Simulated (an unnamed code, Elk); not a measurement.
# Density of states of Os

```xyz
1
Lattice="0.0000 1.9450 1.9450 1.9450 0.0000 1.9450 1.9450 1.9450 0.0000" Properties=species:S:1:pos:R:3 pbc="T T T"
Os    0.0000    0.0000    0.0000
```

The cell comes from COD entry 1534943, which wasn't checked; take it as a given geometry.

Spin–orbit coupling is left out, though it moves levels of the heavy atoms by tenths of an eV or more.

Level of theory: Elk 11.2.3 with local patches, DFT, PBE, all-electron APW+lo, Dirac cores, scalar-relativistic bands.

Sampling and basis: a Γ-centred 13×13×13 k mesh, Fermi–Dirac smearing of 0.0816 eV, R·Kmax = 8 on the mean sphere radius, lmax = 10, no spin polarisation; the unnamed code's LAPW agrees with Elk's plain run of this crystal in finding no gap (where the two part, Elk's levels and gaps are left out).

States per eV and cell, averaged over 0.4 eV, from -9.8 to 5.9 eV, with energies (bin centres) from the Fermi level; empty bins are left out. The partial columns, the largest 3 alone, are parts inside the muffin-tin spheres by angular momentum, or the part between the spheres (interstitial), summed over atoms of an element.

```csv
E (eV),total,Os d,interstitial,Os p
-9.7,0.05,0.00,0.03,0.00
-9.3,0.07,0.00,0.03,0.00
-8.9,0.09,0.00,0.04,0.00
-8.5,0.11,0.00,0.05,0.01
-8.1,0.14,0.01,0.07,0.01
-7.7,0.19,0.02,0.09,0.01
-7.4,0.35,0.09,0.14,0.02
-7.0,0.66,0.25,0.25,0.03
-6.6,0.93,0.42,0.33,0.03
-6.2,1.12,0.59,0.37,0.04
-5.8,1.16,0.68,0.35,0.04
-5.4,1.02,0.64,0.30,0.04
-5.0,0.73,0.48,0.20,0.03
-4.7,1.00,0.65,0.28,0.06
-4.3,1.04,0.69,0.28,0.05
-3.9,1.03,0.71,0.26,0.05
-3.5,1.24,0.84,0.30,0.07
-3.1,1.48,0.97,0.37,0.10
-2.7,1.60,1.10,0.36,0.10
-2.3,1.31,0.97,0.25,0.05
-2.0,1.06,0.76,0.22,0.06
-1.6,0.97,0.69,0.20,0.06
-1.2,0.88,0.66,0.16,0.04
-0.8,1.11,0.88,0.17,0.04
-0.4,1.02,0.82,0.15,0.03
0.0,0.84,0.69,0.11,0.02
0.4,0.80,0.67,0.09,0.02
0.7,0.76,0.65,0.08,0.02
1.1,0.83,0.73,0.08,0.02
1.5,1.05,0.94,0.08,0.02
1.9,1.34,1.22,0.08,0.01
2.3,1.07,0.98,0.06,0.01
2.7,0.61,0.55,0.04,0.01
3.1,0.33,0.26,0.04,0.02
3.4,0.31,0.22,0.04,0.02
3.8,0.30,0.21,0.05,0.03
4.2,0.30,0.19,0.05,0.03
4.6,0.31,0.18,0.06,0.04
5.0,0.31,0.17,0.07,0.04
5.4,0.31,0.15,0.07,0.04
5.8,0.30,0.13,0.07,0.04
```

Task: Which of the resolved shells contributes most within 0.3 eV of the Fermi level?

Result: Os d, with 83 % of all states there; Os p follows with 3 %.

Task: Where is the centre of the filled Os d states between -15 eV and the top of the filled states?

Result: -3.26 eV from the Fermi level.

Wall time: unnamed code, 21 s on one thread of Arm Neoverse V2. The hosts were shared, so the times are rough. The unnamed code was a development build.
